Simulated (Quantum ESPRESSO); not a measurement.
The system is CdTe.

```
CELL_PARAMETERS angstrom
4.63327 0.00000 0.00000
-2.31663 4.01253 0.00000
0.00000 0.00000 7.60243
ATOMIC_POSITIONS crystal
Te 0.66667 0.33333 0.87464
Te 0.33333 0.66667 0.37464
Cd 0.66667 0.33333 0.50036
Cd 0.33333 0.66667 0.00036
```

Measurements of this composition are mostly on another form, of space group No. 216.

Program: Quantum ESPRESSO 7.5. Alike in all runs: task dielectric tensor; no spin polarisation; cell as given; cutoff (eV) 612; smearing fermi-dirac 0.05 eV.

Order these runs on this cell by their pressure, lowest first.
A. level BLYP; potentials or basis GBRV 1.5 PBE; k mesh 4 × 4 × 2, shifted; mesh quality coarse
B. level PBEsol; potentials or basis GBRV 1.5 PBEsol; k mesh 6 × 6 × 4, shifted; mesh quality not flagged
C. level PBEsol; potentials or basis GBRV 1.5 PBEsol; k mesh 2 × 2 × 2, shifted; mesh quality coarse

B (-1.0 GPa), C (0.8 GPa), A (3.7 GPa).

Caveats: some runs use coarse meshes; the potentials were made for another functional, which shifts forces and pressure (some runs); the cell is more than 3 GPa from zero pressure, which shifts response properties (some runs).

Cost: 3 timed runs behind this (inputs of 4 atoms) took 3.3 to 20 min of wall time each, on one thread of Intel Xeon Platinum 8488C (Sapphire Rapids) or Intel Xeon at 2.5 GHz (Skylake/Cascade Lake). The hosts were shared with other jobs.
